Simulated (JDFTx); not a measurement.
**Zn: equation of state with LDA**

The system is Zn.

```xyz
2
Lattice="2.6700 0.0000 0.0000 -1.3350 2.3123 0.0000 0.0000 0.0000 4.9660" Properties=species:S:1:pos:R:3 pbc="T T T"
Zn    1.3350    0.7708    3.7245
Zn    0.0000    1.5415    1.2415
```

```
Program                                 : JDFTx 1.7.0 (patched build)
Task                                    : equation of state
Functional                              : LDA
Potentials or basis                     : PseudoDojo-SR-LDA-0.4.1-standard with smoothed tails
Cutoff                                  : 980 eV
Density cutoff                          : 7837 eV
k mesh                                  : 11 × 11 × 6
Occupations                             : fermi-dirac, width 0.05 eV
Spin                                    : no spin polarisation
Local potential set to -Z/r beyond      : 6 bohr
Bands                                   : 27
Density cutoff over wavefunction cutoff : 8
Max SCF steps                           : 100
SCF threshold on the energy             : 1e-09 Ha
Solver of the electrons                 : scf
```

```yaml
Equilibrium_volume: "13.54 Å³/atom (rough: see the caveat)"
Bulk_modulus_at_fixed_shape_and_positions: 99 GPa (rough)
```

Energy against volume, from the lowest point:
```tsv
volume (Å³/atom)	energy (meV/atom)
14.410	0.00
14.716	11.61
15.023	25.92
15.330	42.49
15.636	60.94
15.943	81.41
16.249	103.20
```

Caveat: the minimum lies near or beyond the end of the volumes run; the cell was scaled at fixed shape and fractional positions, which overstates the stiffness of a crystal with free parameters, most of all of layers and chains.
